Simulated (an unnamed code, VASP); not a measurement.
## One calculation of TlCl, two programs

```
Tl Cl
1.0
     0.00000    3.09843    3.09843
     3.09843    0.00000    3.09843
     3.09843    3.09843    0.00000
Tl Cl
1 1
Direct
  0.00000 0.00000 0.00000
  0.50000 0.50000 0.50000
```

The cell comes from a database or a generator and needn't be the stable form of this composition.

Alike in both runs: task relaxation of cell and atoms; functional LDA; k mesh 8 × 8 × 8; occupations gaussian, width 0.02 eV; no spin polarisation.

|  | VASP | unnamed code |
| --- | --- | --- |
| version | VASP 6.6.1 | unnamed code |
| potentials or method | VASP PAW LDA potentials, release 64 (Tl_d, Cl) | scalar-relativistic, plane waves, PAW |
| plane-wave cutoff (eV) | 600 | 420 |
| valence electrons in the cell | 20 | 20 |

|  | VASP | unnamed code | unnamed code less VASP |
| --- | --- | --- | --- |
| gap on the k mesh at the Fermi level, each at its own relaxed structure (eV) | 1.70 | 1.73 | +0.021 |
| relaxed volume (Å³/atom) | 29.79 | 29.75 | -0.041 |
| relaxed cell length with the largest relative difference (Å) | 4.384 | 4.382 | -0.0020 |

Caveats: spin-orbit coupling is left out, which as a rule narrows the gap of such compounds by several tenths of an eV. A k mesh can miss the band edges.
